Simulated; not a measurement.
S-33 NMR of the central transition in ZnIn2S4

Cell: a computed structure from the Materials Project (it need not be an observed phase).

```cif
data_ZnIn2S4
_symmetry_space_group_name_H-M 'P6_3mc'
_symmetry_Int_Tables_number 186
_cell_length_a 3.9248
_cell_length_b 3.9248
_cell_length_c 25.3096
_cell_angle_alpha 90.000
_cell_angle_beta 90.000
_cell_angle_gamma 120.000
loop_
_atom_site_label
_atom_site_type_symbol
_atom_site_symmetry_multiplicity
_atom_site_Wyckoff_symbol
_atom_site_fract_x
_atom_site_fract_y
_atom_site_fract_z
Zn Zn 2 a 0.0000 0.0000 0.4119
In3 In 2 b 0.3333 0.6667 0.0974
In5 In 2 b 0.6667 0.3333 0.2556
S7 S 2 b 0.6667 0.3333 0.4317
S9 S 2 b 0.3333 0.6667 0.1944
S10 S 2 a 0.0000 0.0000 0.3051
S11 S 2 a 0.0000 0.0000 0.5545
```

One atom of each set is listed.

Method: Kohn–Sham DFT, PBE, plane waves and PAW, scalar-relativistic, 420 eV cutoff, Γ-centred 8×8×2 k-points, Fermi–Dirac smearing 0.02 eV.

S-33 has I = 3/2 and Q = -69.40 mb (Pyykkö 2018); at 21.1 T its Larmor frequency is ν₀ = 69.0 MHz. Only the quadrupole interaction is simulated: positions count from each site's isotropic chemical shift, and shift anisotropy, dipolar and J coupling are left out.

The S sites: S7 (2 atoms; 3 Zn at 2.32 Å); S9 (2 atoms; 4 In at 2.46–2.74 Å); S10 (2 atoms; 3 In at 2.59 Å, 1 Zn at 2.70 Å); S11 (2 atoms; 3 In at 2.51 Å).

Fitted components of the simulated spectrum:

```json
{"component": "A", "|C_Q| (MHz)": "4.91", "η": "0.00"}
{"component": "B", "|C_Q| (MHz)": "9.47", "η": "0.00"}
{"component": "C", "|C_Q| (MHz)": "13.7", "η": "0.00"}
{"component": "D", "|C_Q| (MHz)": "15.7", "η": "0.00"}
```

(1) Which site most likely gives which component?

Results:

(1) By the calculation, A is S10, B is S11, C is S7, D is S9. An axis of threefold or higher order runs through S10, S11, S7 and S9, so V_zz lies along it and η is zero. Like point charges on the first shell alone (each adding as 1/d³) would give another order (S10 < S11 < S9 < S7): the kind of neighbour, the covalent part of each bond and the atoms beyond the first shell count as well.

Without spin–orbit coupling (the program notes it for In) the gradients can shift by some per cent, and by up to a factor of two, as the program warns. With a gap of 0.12 eV under a smearing of 0.02 eV the band edges are partly filled, so small gradients can hang on the smearing and the k-mesh.

Hardware: 1 thread of Arm Neoverse V2 (aarch64; 8 cores open to the job, memory cap 2.5 GiB, no GPU), a shared host with a load of 0.8 a core. Wall time 63 s, CPU time 63 s, peak memory 0.73 GiB.
